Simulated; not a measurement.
## SrNiSi: how the free axis answers a strain

SrNiSi, P-6m2, a = 3.999 Å, c = 4.722 Å. The structure is a Materials Project entry; whether it is the stable form wasn't checked. The program: PBE, PAW, 420 eV, Γ-centred 12×12×10 mesh on 3 atoms, Gaussian smearing 0.10 eV; no spin polarisation. Series: uniaxial strain along c, with a, b and atoms relaxed; x is the strain in per cent. y is the change of a in per cent of 3.999 Å.

```tsv
x (%)	y (%)
-3.0	0.70
-2.0	0.46
-1.0	0.23
0.0	0.00
1.0	-0.21
2.0	?
3.0	-0.60
```

Question: Fit y = c1 x + c2 x² to the other rows, say what c1 measures, and predict the missing y.

Answer: Least squares on the rows shown. y = −0.2173 x + 0.005677 x². So −c1 = 0.217 is Poisson's ratio for this pair of axes. At x = 2.0 the fit asked for gives -0.41 %. The run gave -0.41 %, the same to the digits shown.

Spin polarisation was left out, and a magnetic state may lie lower.

Wall time of the runs with 3 atoms in the input, where recorded: PBE single point, 31 s; PBE cell relaxation (6 runs), 71 to 77 s each. They ran on one thread (processor not recorded). Each time covers all that its run computed. The program was a development build.
